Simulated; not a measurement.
Crystal: Li2H2Pd.

```
Pd Li H
1.0
    -1.53943    1.53943    5.11877
     1.53943   -1.53943    5.11877
     1.53943    1.53943   -5.11877
Pd Li H
1 2 2
Cartesian
  0.0000 0.0000 0.0000
  0.0000 0.0000 3.6326
  0.0000 0.0000 6.6050
  0.0000 0.0000 1.6722
  0.0000 0.0000 8.5654
```

The cell comes from a database or a generator and needn't be the stable form of this composition.

```yaml
Program: an electronic-structure code
Task: single point
Functional: PBE
Potentials_or_basis: built-in PAW
Cutoff: "420 eV (not typed: the program's choice for these potentials)"
k_mesh: 12 × 12 × 12
Occupations: fermi-dirac, width 0.05 eV
Spin: no spin polarisation
```

On this cell: pressure 1.8 GPa; largest force 0.086 eV/Å; band gap on the k mesh none (metal or under the smearing width).

The same run follows on a disturbed copy (atoms moved at random, drawn with an rms of 0.05 Å):

```
Pd Li H
1.0
    -1.53943    1.53943    5.11877
     1.53943   -1.53943    5.11877
     1.53943    1.53943   -5.11877
Pd Li H
1 2 2
Direct
  0.99840 0.00129 0.00319
  0.36058 0.35004 0.99730
  0.63601 0.61283 0.96373
  0.17187 0.15978 0.00433
  0.82686 0.82153 0.97590
```

**Question.** What changes?

**Answer.** The energy (extrapolated to zero smearing) moves by +4.1 meV/atom; pressure 2.0 GPa; largest force 0.384 eV/Å; band gap on the k mesh none (metal or under the smearing width).

Forces on the atoms (eV/Å):
```
Pd  -0.277 -0.015  0.266
Li   0.028 -0.031 -0.197
Li   0.184  0.047  0.184
H    0.019 -0.022 -0.093
H    0.045  0.021 -0.160
```

Stress tensor (GPa, compression positive):
```
1.93 0.08 0.38
0.08 2.09 0.19
0.38 0.19 2.12
```

Of two timed runs behind this (PBE single point; inputs of 5 atoms), the shorter needed 3.4 s of wall time and the longer 30 s, on 2 threads of Arm Neoverse V1. Launch command: `dft run input.yaml --threads 2 --pin off --max-ram 5120MiB --backend cpu --events-out ev --progress --plain --runs-dir out`. The hosts were shared, so the times are rough. The program was a development build.
